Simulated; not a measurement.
# Two inputs for AlP with Mn replacing Al

This input was run with an electronic-structure code:

```yaml
crystal:
  lattice:
    - [0.0, 8.1765, 8.1765]
    - [8.1765, 0.0, 8.1765]
    - [8.1765, 8.1765, 0.0]
  atoms:
    - { symbol: Mn, position: [-2.22331e-05, -2.22331e-05, 0.00041076], spin: 5.0 }
    - { symbol: Al, position: [0.0013207449, 0.0013207449, 0.3308090183] }
    - { symbol: Al, position: [0.001315984, 0.001315984, 0.6670474489] }
    - { symbol: Al, position: [0.0013060992, 0.3306326639, 0.0014765487] }
    - { symbol: Al, position: [0.0009183614, 0.3330261728, 0.3332194886] }
    - { symbol: Al, position: [0.0013237227, 0.3305242348, 0.6670153129] }
    - { symbol: Al, position: [0.0012985676, 0.6668243366, 0.0014759036] }
    - { symbol: Al, position: [0.0013202604, 0.6667635231, 0.3307756899] }
    - { symbol: Al, position: [0.0005261958, 0.6664981284, 0.6666488366] }
    - { symbol: Al, position: [0.3306326639, 0.0013060992, 0.0014765487] }
    - { symbol: Al, position: [0.3330261728, 0.0009183614, 0.3332194886] }
    - { symbol: Al, position: [0.3305242348, 0.0013237227, 0.6670153129] }
    - { symbol: Al, position: [0.3330202967, 0.3330202967, 0.0011358361] }
    - { symbol: Al, position: [0.333033094, 0.333033094, 0.3332194946] }
    - { symbol: Al, position: [0.3328574256, 0.3328574256, 0.6673321547] }
    - { symbol: Al, position: [0.3305708198, 0.6668027232, 0.0014930163] }
    - { symbol: Al, position: [0.332853563, 0.6671546816, 0.3330261086] }
    - { symbol: Al, position: [0.3328602975, 0.6671366907, 0.6673284554] }
    - { symbol: Al, position: [0.6668243366, 0.0012985676, 0.0014759036] }
    - { symbol: Al, position: [0.6667635231, 0.0013202604, 0.3307756899] }
    - { symbol: Al, position: [0.6664981284, 0.0005261958, 0.6666488366] }
    - { symbol: Al, position: [0.6668027232, 0.3305708198, 0.0014930163] }
    - { symbol: Al, position: [0.6671546816, 0.332853563, 0.3330261086] }
    - { symbol: Al, position: [0.6671366907, 0.3328602975, 0.6673284554] }
    - { symbol: Al, position: [0.6665017332, 0.6665017332, 0.0006505372] }
    - { symbol: Al, position: [0.6671482773, 0.6671482773, 0.3330304343] }
    - { symbol: Al, position: [0.6664811316, 0.6664811316, 0.6666485437] }
    - { symbol: P, position: [0.0836911208, 0.0836911208, 0.0838780196] }
    - { symbol: P, position: [0.0829765066, 0.0829765066, 0.4172759539] }
    - { symbol: P, position: [0.0835755826, 0.0835755826, 0.7494820199] }
    - { symbol: P, position: [0.0829615607, 0.4170552766, 0.0831708358] }
    - { symbol: P, position: [0.0829879678, 0.4169873175, 0.4172424128] }
    - { symbol: P, position: [0.0827943286, 0.4164248293, 0.7505559144] }
    - { symbol: P, position: [0.0836340977, 0.749073673, 0.0838402924] }
    - { symbol: P, position: [0.0827976261, 0.7503961335, 0.4165840683] }
    - { symbol: P, position: [0.0827905082, 0.7504034223, 0.7505607964] }
    - { symbol: P, position: [0.4170552766, 0.0829615607, 0.0831708358] }
    - { symbol: P, position: [0.4169873175, 0.0829879678, 0.4172424128] }
    - { symbol: P, position: [0.4164248293, 0.0827943286, 0.7505559144] }
    - { symbol: P, position: [0.4170285702, 0.4170285702, 0.083178802] }
    - { symbol: P, position: [0.4166329182, 0.4166329182, 0.4167988982] }
    - { symbol: P, position: [0.4166073425, 0.4166073425, 0.7503519247] }
    - { symbol: P, position: [0.4164274733, 0.7503931643, 0.0829544501] }
    - { symbol: P, position: [0.4166223155, 0.7501382069, 0.4167904402] }
    - { symbol: P, position: [0.4164084612, 0.7504030059, 0.7505674575] }
    - { symbol: P, position: [0.749073673, 0.0836340977, 0.0838402924] }
    - { symbol: P, position: [0.7503961335, 0.0827976261, 0.4165840683] }
    - { symbol: P, position: [0.7504034223, 0.0827905082, 0.7505607964] }
    - { symbol: P, position: [0.7503931643, 0.4164274733, 0.0829544501] }
    - { symbol: P, position: [0.7501382069, 0.4166223155, 0.4167904402] }
    - { symbol: P, position: [0.7504030059, 0.4164084612, 0.7505674575] }
    - { symbol: P, position: [0.7503928862, 0.7503928862, 0.082950346] }
    - { symbol: P, position: [0.7503952379, 0.7503952379, 0.4165841801] }
    - { symbol: P, position: [0.7500029695, 0.7500029695, 0.750141216] }
magnetization:
  spin_polarized: true
total_charge: 0
kpoints:
  mp_grid: { grid: [2, 2, 2] }
scf:
  occupations: { method: fermi_dirac, width: 0.01 }
  eigensolver: { kind: davidson }
hamiltonian:
  xc: lda
  pseudopotentials: { kind: paw }
output:
  forces: true
  stress: true
  populations: true
  efg:
    quadrupole_moments_barn: { Mn: 0.33, Al: 0.1466 }
    contact_densities: true
  write_density: true
  write_potential: true
  elf: true
  volumetric_format: npy
```

```sh
dft run input.yaml --threads 4 --pin off --max-ram 10240MiB --backend cpu --events-out ev --progress --plain --runs-dir out
```

It converged. Of its output the block on the nuclei alone is shown, without the SCF iterations, energies, forces and stress (one atom of each set, the first 14 sets):

```
--- PAW observables at the nuclei: V_zz in 10²¹ V/m², potentials from the cell's mean, atoms counted from 1 ---
  atom   1  Mn V_zz =    +0.029033   η = 0.7283   by run symmetry: allowed   C_q = +0.2317 MHz
            electrostatic potential = -3025.151317 V   contact ρ = 87281.206708 e/Å³   contact ρ_s (e/Å³): all electrons -1.830196, valence +5.654380
  atom   2  Al V_zz =    -0.247114   η = 0.1352   by run symmetry: allowed   C_q = -0.8760 MHz
            electrostatic potential = -1227.340173 V   contact ρ = 9984.490828 e/Å³   contact ρ_s (e/Å³): all electrons +0.191372, valence +0.191623
  atom   3  Al V_zz =    -0.246345   η = 0.1249   by run symmetry: allowed   C_q = -0.8732 MHz
            electrostatic potential = -1227.340365 V   contact ρ = 9984.490994 e/Å³   contact ρ_s (e/Å³): all electrons +0.191308, valence +0.191565
  atom   5  Al V_zz =    +0.042930   η = 0.0868   by run symmetry: allowed   C_q = +0.1522 MHz
            electrostatic potential = -1227.332452 V   contact ρ = 9984.401531 e/Å³   contact ρ_s (e/Å³): all electrons +0.007491, valence +0.007276
  atom   7  Al V_zz =    -0.245850   η = 0.1181   by run symmetry: allowed   C_q = -0.8715 MHz
            electrostatic potential = -1227.340565 V   contact ρ = 9984.490794 e/Å³   contact ρ_s (e/Å³): all electrons +0.191137, valence +0.191394
  atom   9  Al V_zz =    +0.023305   η = 0.1069   by run symmetry: allowed   C_q = +0.0826 MHz
            electrostatic potential = -1227.332662 V   contact ρ = 9984.381293 e/Å³   contact ρ_s (e/Å³): all electrons +0.007557, valence +0.007110
  atom  15  Al V_zz =    -0.072344   η = 0.9230   by run symmetry: allowed   C_q = -0.2564 MHz
            electrostatic potential = -1227.372598 V   contact ρ = 9984.393370 e/Å³   contact ρ_s (e/Å³): all electrons +0.006977, valence +0.006907
  atom  17  Al V_zz =    -0.071862   η = 0.9358   by run symmetry: allowed   C_q = -0.2547 MHz
            electrostatic potential = -1227.372709 V   contact ρ = 9984.393243 e/Å³   contact ρ_s (e/Å³): all electrons +0.006974, valence +0.006906
  atom  25  Al V_zz =    +0.020259   η = 0.0784   by run symmetry: allowed   C_q = +0.0718 MHz
            electrostatic potential = -1227.332721 V   contact ρ = 9984.381231 e/Å³   contact ρ_s (e/Å³): all electrons +0.007492, valence +0.007044
  atom  27  Al V_zz =    +0.026102   η = 0.0429   by run symmetry: allowed   C_q = +0.0925 MHz
            electrostatic potential = -1227.332508 V   contact ρ = 9984.381342 e/Å³   contact ρ_s (e/Å³): all electrons +0.007596, valence +0.007149
  atom  28  P  V_zz =    -0.070279   η = 0.0164   by run symmetry: allowed
            electrostatic potential = -1493.629219 V   contact ρ = 15878.223566 e/Å³   contact ρ_s (e/Å³): all electrons -0.045375, valence -0.045490
  atom  29  P  V_zz =    +0.673498   η = 0.0252   by run symmetry: allowed
            electrostatic potential = -1493.696786 V   contact ρ = 15877.708771 e/Å³   contact ρ_s (e/Å³): all electrons +0.143573, valence +0.137123
  atom  30  P  V_zz =    -0.056096   η = 0.0028   by run symmetry: allowed
            electrostatic potential = -1493.627140 V   contact ρ = 15878.229727 e/Å³   contact ρ_s (e/Å³): all electrons -0.043295, valence -0.043493
  atom  31  P  V_zz =    +0.668599   η = 0.0291   by run symmetry: allowed
            electrostatic potential = -1493.696779 V   contact ρ = 15877.708757 e/Å³   contact ρ_s (e/Å³): all electrons +0.143573, valence +0.137123
```

Q: Can these gradients be trusted, and how do they compare with a run on standard settings?

A: Only as results of these settings. Against the standard input the change is `total_charge`: -1 → 0; `scf.eigensolver.kind`: not typed → davidson; `hamiltonian.xc`: pbe → lda. A site carries the number of its first atom; V_zz in 10²¹ V/m².

| site | atom | V_zz standard | η standard | V_zz here | η here |
| --- | --- | --- | --- | --- | --- |
| Mn | 1 | 0.026 | 0.72 | 0.029 | 0.73 |
| Al2 | 2 | -0.62 | 0.41 | -0.25 | 0.14 |
| Al4 | 4 | -0.61 | 0.41 | -0.25 | 0.12 |
| Al6 | 6 | -0.62 | 0.41 | -0.25 | 0.14 |
| Al3 | 3 | -0.62 | 0.41 | -0.25 | 0.12 |
| Al7 | 7 | -0.61 | 0.41 | -0.25 | 0.12 |
| P28 | 28 | -2.81 | 0.00 | -0.070 | 0.02 |
| P29 | 29 | -0.50 | 0.51 | 0.67 | 0.03 |
| P30 | 30 | -2.80 | 0.00 | -0.056 | 0.00 |
| P31 | 31 | -0.51 | 0.50 | 0.67 | 0.03 |
| P32 | 32 | -0.50 | 0.52 | 0.67 | 0.02 |
| P34 | 34 | -2.80 | 0.00 | -0.065 | 0.02 |

The largest change of V_zz is on P30, from -2.80 to -0.056. In per cent, |V_zz| changes by -98 to -97 on P (all sites that start above 2). Where |V_zz| stays above 0.1, η moves most on P32, from 0.52 to 0.02. V_zz changes sign on P31 (same axis), P29 (same axis), P32 (same axis), P52 (axis turned by 35°), P43 (axis turned by 35°), P33 (axis turned by 35°), P36 (axis turned by 35°), P35 (axis turned by 35°) and 2 more sites (not all in the table). The table leaves out 17 of the 29 sites, with |V_zz| up to 0.25; their tensors move by 0.37 at most along any direction. The statements above cover all sites. The changed cell is neutral, so it isn't the same charge state. At these positions, which the reference run relaxed to, the changed run has forces up to 0.6 eV/Å, so its atoms aren't at their own equilibrium. The gap no longer holds the Fermi energy in the changed run, so its gradients also hang on the k-mesh and the smearing. The absolute magnetisation of the cell goes from 5.1 to 4.3 μB.

On the reference run: The defect repeats with the cell of 54 atoms, so it feels its images: sites between two images don't show the values beside a lone defect, and zeros or small values of η there can come from the images' arrangement. The centre was started off its lattice site, so that it could distort. A uniform background compensates the cell's charge. With a gap of 0.7 eV on this mesh, small gradients can still move by 0.1 × 10²¹ V/m² or more as the k-mesh gets denser.

Run times: of two timed runs behind this (inputs of 54 atoms), the shorter needed 2.2 min of wall time and the longer 3.4 min, on 4 threads of Arm Neoverse V1 or Arm Neoverse V2. The hosts were shared with other jobs. The program was a development build.
